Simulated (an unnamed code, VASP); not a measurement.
## Two plane-wave programs on GaAs

Contents of INCAR:

```
SYSTEM = GaAs
PREC = Accurate
ENCUT = 520
EDIFF = 1E-7
ISMEAR = -1
SIGMA = 0.05
LREAL = .FALSE.
LASPH = .TRUE.
NELM = 60
ALGO = Normal
ISIF = 2
LWAVE = .FALSE.
LCHARG = .FALSE.
GGA = PS
NBANDS = 26
```

File KPOINTS:

```
regular mesh
0
G
  8 8 4
  0 0 0
```

Contents of POSCAR:

```
GaAs
1.0
    4.0200388328      0.0000000000      0.0000000000
   -2.0100194164      3.4814557534      0.0000000000
    0.0000000000      0.0000000000      6.6297270783
As Ga
2 2
Direct
    0.6666666667      0.3333333333      0.8740159000
    0.3333333333      0.6666666667      0.3740159000
    0.6666666667      0.3333333333      0.4999841000
    0.3333333333      0.6666666667      0.9999841000
```

Contents of input.yaml:

```yaml
crystal:
  lattice:
    - [4.0200388328, 0.0, 0.0]
    - [-2.0100194164, 3.4814557534, 0.0]
    - [0.0, 0.0, 6.6297270783]
  atoms:
    - { symbol: As, position: [0.6666666667, 0.3333333333, 0.8740159] }
    - { symbol: As, position: [0.3333333333, 0.6666666667, 0.3740159] }
    - { symbol: Ga, position: [0.6666666667, 0.3333333333, 0.4999841] }
    - { symbol: Ga, position: [0.3333333333, 0.6666666667, 0.9999841] }
hamiltonian:
  xc: pbesol
  pseudopotentials: { kind: paw }
kpoints:
  mp_grid: { grid: [8, 8, 4] }
scf:
  occupations: { method: fermi_dirac, width: 0.05 }
output:
  forces: true
  stress: true
  eigenvalues: true
```

Change from the starting cell: volume scaled by 1.02.

Alike in both runs: task single point; functional PBEsol; k mesh 8 × 8 × 4; occupations fermi-dirac, width 0.05 eV; no spin polarisation.

|  | VASP | unnamed code |
| --- | --- | --- |
| version | VASP 6.6.1 | unnamed code |
| potentials or method | VASP PAW PBE potentials, release 64 (As, Ga_d) | unnamed-code PAW |
| plane-wave cutoff (eV) | 520 | 420 |
| valence electrons in the cell | 36 | 56 |

The unnamed code gave:

| Quantity | Value |
| --- | --- |
| gap on the k mesh at the Fermi level (eV) | 0.25 |
| least direct gap on the mesh (eV) | 0.25 |
| pressure (GPa) | -1.6 |
| largest component of the traceless stress (GPa) | 0.09 |

What did VASP give for the same quantities?

gap on the k mesh at the Fermi level (eV): 0.27; least direct gap on the mesh (eV): 0.27; pressure (GPa): -1.5; largest component of the traceless stress (GPa): 0.08.

With one functional, cell and mesh, what is left measures potentials, basis and numerics. The two sets of potentials don't hold the same shells in valence.

Caveats: the PAW data sets were made with another functional, which shifts forces and pressure a little (VASP); the PAW data sets come from PBE, with cores solved anew for the run's functional, which leaves a small shift of forces and pressure (unnamed code).

How long it took:

|  | VASP | unnamed code |
| --- | --- | --- |
| wall time | not given | 6.1 s |
| run on | 1 core | 1 thread |
| processor | Intel Xeon Platinum 8488C (Sapphire Rapids) | Intel Xeon at 2.3 GHz |
| launch command | `mpirun -np 1 vasp_std > vasp.out` | `dft run input.yaml --threads 1 --pin off --max-ram 3584MiB --backend cpu --events-out ev --progress --plain --runs-dir out` |

Each run was timed once on a shared host, so it is rough. A run may also have computed things that aren't shown. The unnamed code was a development build.
